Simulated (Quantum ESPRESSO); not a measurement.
The system is LaS.

```
La S
1.0
     0.00000    2.92700    2.92700
     2.92700    0.00000    2.92700
     2.92700    2.92700    0.00000
La S
1 1
Direct
  0.00000 0.00000 0.00000
  0.50000 0.50000 0.50000
```

```yaml
Program: Quantum ESPRESSO 7.5
Task: single point
Functional: PBEsol
Potentials_or_basis: GBRV 1.5 PBEsol
Cutoff: 612 eV
Density_cutoff: 4898 eV
k_mesh: 8 × 8 × 8
Occupations: fermi-dirac, width 0.05 eV
Spin: no spin polarisation
```

On this cell: pressure -2.1 GPa; largest force zero by symmetry; band gap on the k mesh none (metal or under the smearing width).

The same run follows on a disturbed copy (atoms moved at random, drawn with an rms of 0.05 Å):

```
La S
1.0
     0.00000    2.92700    2.92700
     2.92700    0.00000    2.92700
     2.92700    2.92700    0.00000
La S
1 1
Direct
  0.99622 0.01299 0.99032
  0.51666 0.49436 0.49167
```

What does the disturbed cell give?

The energy (extrapolated to zero smearing) moves by +10.5 meV/atom; pressure -1.9 GPa; largest force 0.514 eV/Å; band gap on the k mesh none (metal or under the smearing width).

Forces on the atoms (eV/Å):
```
La  -0.318  0.403  0.033
S    0.318 -0.403 -0.033
```

Stress tensor (GPa, compression positive):
```
-1.83  0.08  0.01
 0.08 -1.70 -0.01
 0.01 -0.01 -2.03
```

Timing: of two timed runs behind this (PBEsol single point; inputs of 2 atoms), the shorter took 26 s of wall time and the longer 90 s, on 2 MPI ranks of Arm Neoverse V2. Launch command of the longer: `OMP_NUM_THREADS=1 mpirun -n 2 pw.x -nk 2 -in pw.in > pw.out`. The hosts were shared with other jobs, which can slow a run.
